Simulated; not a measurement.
The system is TiBr2.

```xyz
3
Lattice="3.6290 0.0000 0.0000 -1.8145 3.1428 0.0000 0.0000 0.0000 6.4920" Properties=species:S:1:pos:R:3 pbc="T T T"
Br    1.8145    1.0476    4.8690
Br    0.0000    2.0952    1.6230
Ti    0.0000    0.0000    0.0000
```

- Program: an electronic-structure code
- Task: relaxation of cell and atoms
- Functional: r2SCAN
- Dispersion: D3(BJ)
- Potentials or basis: built-in PAW
- Cutoff: 500 eV (not typed: the program's choice for these potentials)
- k mesh: 8 × 8 × 4
- Occupations: fermi-dirac, width 0.05 eV
- Spin: no spin polarisation

At the start: volume 24.68 Å³/atom.

Problem. Where does the relaxation end?

Solution. It ends after 6 steps and the volume is 23.18 Å³/atom (-6.1 %); space group P-3m1 (No. 164, to 0.05 Å).

Step by step:
```
step  energy change (eV)  largest force (eV/Å)  volume (Å³)
   1              0.0000                0.1976        74.04
   2             -0.0456                0.0363        67.44
   3             -0.0507                0.0490        69.81
   4             -0.0513                0.0001        69.54
   5             -0.0514                0.0019        69.53
   6             -0.0503                0.0019        69.53
```

Final structure:
```
CELL_PARAMETERS angstrom
3.49955 0.00000 0.00000
-1.74977 3.03070 0.00000
0.00000 0.00000 6.55560
ATOMIC_POSITIONS crystal
Br 0.66667 0.33333 0.74719
Br 0.33333 0.66667 0.25281
Ti 0.00000 0.00000 0.00000
```

Caveat: the plane-wave basis is chosen anew once the cell has moved, so the energies of steps on either side of that aren't comparable; the PAW data sets come from PBE, with cores solved anew for the run's functional, which leaves a small shift of forces and pressure; the dispersion damping was fitted for another functional or another form of the correction.

The r2SCAN+D3(BJ) cell relaxation behind this (3 atoms in its input) took 19 s (wall time) on 2 threads of Arm Neoverse V2, with a peak memory of 0.53 GiB. Launch command: `dft run input.yaml --threads 2 --pin off --max-ram 5632MiB --backend cpu --events-out ev --progress --plain --runs-dir out`. The host was shared, so the time is rough. The program was a development build.
